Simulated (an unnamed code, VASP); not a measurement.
## Two plane-wave programs on Cu3O2

File INCAR:

```
PREC = Accurate
ENCUT = 520
EDIFF = 1E-6
ISMEAR = -1
SIGMA = 0.05
LREAL = False
LASPH = True
NELM = 100
ALGO = Normal
ISIF = 2
LWAVE = False
LCHARG = True
GGA = RP
LELF = True
LVHAR = True
NBANDS = 30
```

The input KPOINTS:

```
Automatic mesh
0
Gamma
  9 9 9
```

The input POSCAR:

```
Cu3O2
1.0
   -2.0229820000      2.0229820000      3.6736170000
    2.0229820000     -2.0229820000      3.6736170000
    2.0229820000      2.0229820000     -3.6736170000
Cu O
3 2
Direct
    0.0000000000      0.0000000000      0.0000000000
    0.7500000000      0.2500000000      0.5000000000
    0.2500000000      0.7500000000      0.5000000000
    0.5000000000      0.0000000000      0.5000000000
    0.0000000000      0.5000000000      0.5000000000
```

input.yaml

```yaml
crystal:
  lattice:
    - [-2.022982, 2.022982, 3.673617]
    - [2.022982, -2.022982, 3.673617]
    - [2.022982, 2.022982, -3.673617]
  atoms:
    - { symbol: Cu, position: [0.0, 0.0, 0.0] }
    - { symbol: Cu, position: [0.75, 0.25, 0.5] }
    - { symbol: Cu, position: [0.25, 0.75, 0.5] }
    - { symbol: O, position: [0.5, 0.0, 0.5] }
    - { symbol: O, position: [0.0, 0.5, 0.5] }
hamiltonian:
  xc: rpbe
  pseudopotentials: { kind: paw }
kpoints:
  mp_grid: { grid: [9, 9, 9] }
scf:
  occupations: { method: fermi_dirac, width: 0.05 }
  n_extra_bands: 12
output:
  forces: true
  stress: true
  eigenvalues: true
  dos: { projected: true, de: 0.05, nscf_kmesh: { grid: [14, 14, 14] } }
  write_density: true
  write_potential: true
  elf: true
  volumetric_format: npy
```

The cell comes from a database or a generator and needn't be the stable form of this composition.

Alike in both runs: functional RPBE; k mesh 9 × 9 × 9; occupations fermi-dirac, width 0.05 eV; no spin polarisation.

|  | VASP | unnamed code |
| --- | --- | --- |
| version | VASP 6.6.1 | unnamed code |
| potentials or method | VASP PAW PBE potentials, release 64 (Cu, O) | unnamed-code PAW |
| plane-wave cutoff (eV) | 520 | 420 |
| valence electrons in the cell | 45 | 69 |
| task | single point | projected density of states |

```csv
,VASP,unnamed code,unnamed code less VASP
gap on the k mesh at the Fermi level (eV),none,none,-
pressure (GPa),6.2,5.4,-0.79
largest component of the traceless stress (GPa),1.99,1.23,-0.769
```

A gap of «none» marks a metal or a gap that the smearing closes. The two sets of potentials don't hold the same shells in valence.

Caveats: an odd number of electrons without spin polarisation forces a metal; a magnetic or distorted state may lie lower; the run has no spin polarisation; semilocal functionals often make such compounds metallic where correlation or magnetic order opens a gap, which also shifts bond lengths; the PAW data sets were made with another functional, which shifts forces and pressure a little (VASP); the pressure holds a Pulay correction of +0.4 GPa for the finite cutoff (unnamed code); the PAW data sets come from PBE, with cores solved anew for the run's functional, which leaves a small shift of forces and pressure (unnamed code).

Time and hardware:

|  | VASP | unnamed code |
| --- | --- | --- |
| wall time | not given | 24 s |
| run on | 1 core | 2 threads |
| processor | AMD EPYC 9R14 (Zen 4) | Arm Neoverse V1 |
| launch command | `mpirun -np 1 vasp_std > vasp.out` | `dft run input.yaml --threads 2 --pin off --max-ram 5632MiB --backend cpu --events-out ev --progress --plain --runs-dir out` |

Each run was timed once on a host shared with other jobs, which can slow it. A time includes anything else that the run computed. The unnamed code was a development build.
